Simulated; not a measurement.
Clean, relaxed (001) surface of Si$_{2}$Mo, space group I4/mmm (No. 139) (top face towards +c; atoms held fixed, by place in the list: 1, 2, 3):

```yaml
crystal:
  lattice:
    - [3.19007, 0.00000, 0.00000]
    - [0.00000, 3.19007, 0.00000]
    - [0.00000, 0.00000, 23.49082]
  atoms:
    - { symbol: Si, position: [0.00000, 0.00000, 0.36184] }
    - { symbol: Mo, position: [0.50000, 0.50000, 0.41676] }
    - { symbol: Si, position: [0.00000, 0.00000, 0.47168] }
    - { symbol: Si, position: [0.50000, 0.50000, 0.52523] }
    - { symbol: Mo, position: [0.00000, 0.00000, 0.58079] }
    - { symbol: Si, position: [0.50000, 0.50000, 0.63164] }
```

These are results of DFT PBEsol, scalar-relativistic, plane waves, PAW, not measurements. Cutoff 420 eV; k points 9×9×1 on the computed 6-atom cell (Γ-centred); Gaussian smearing, width 0.10 eV; no spin polarisation. The cell repeats along c with a dipole correction in the vacuum.

N (atom) is adsorbed on the top face, one adsorbate per 10.2 Å², and relaxed from 3 starting sites (fractions of a and b). The adsorption energy is E(slab + adsorbate) − E(slab) − E(free adsorbate, spin-polarised where open-shell). Heights count from the highest slab atom after relaxation. Δφ is the top face's. Δp counts per cell along +c. Bonded neighbours lie within 1.25 times the sum of covalent radii (1.35 for H) and, on that scale, within 12 % of the closest. With the adsorbate the cell is lengthened along c to keep the vacuum.

```json
{"start": "top (Si) at (0.50, 0.50)", "ends at": "(0.50, 0.50), 1 bonded neighbour (Si)", "E_ads (eV)": "-2.75", "height (Å)": "1.68", "shortest contact": "N–Si 1.68 Å", "Δφ (eV)": "+4.20", "Δp (e·Å)": "-0.238"}
{"start": "bridge (Si-Si) at (0.00, 0.50)", "ends at": "(0.00, 0.50), 2 bonded neighbours (Si)", "E_ads (eV)": "-6.01", "height (Å)": "0.59", "shortest contact": "N–Si 1.70 Å", "Δφ (eV)": "+0.31", "Δp (e·Å)": "-0.019"}
{"start": "hollow (over Mo) at (0.00, 0.00)", "ends at": "(0.00, 0.00), 1 bonded neighbour (Mo), largest slab move 0.6 Å", "E_ads (eV)": "-4.14", "height (Å)": "0.27", "shortest contact": "N–Mo 2.03 Å", "Δφ (eV)": "+1.01", "Δp (e·Å)": "-0.062"}
```

Among the sites tried, the lowest end comes from the bridge (Si-Si) at (0.00, 0.50) start; other sites may lie lower.

Each end is the local minimum or symmetric point that its start leads to. The slab is only 6.5 Å thick, so the energies aren't converged with thickness.

Spin polarisation was left out, and a magnetic state may lie lower.

Wall time of the runs, where recorded: PBEsol single point, 35 s; PBEsol relaxation (4 runs, 6 to 7 atoms), 18 s to 1.8 min each; PBEsol cell relaxation (3 atoms), 3.2 min. They ran on one thread of various Arm Neoverse and Intel Xeon processors (where recorded). Launch command of the longest: `dft run input.yaml --threads 1 --pin off --max-ram 2560MiB --backend cpu --events-out ev --progress --plain --runs-dir out`. The times give a sense of scale, and aren't a controlled comparison. Some hosts were shared, so the times are rough. The program was a development build.
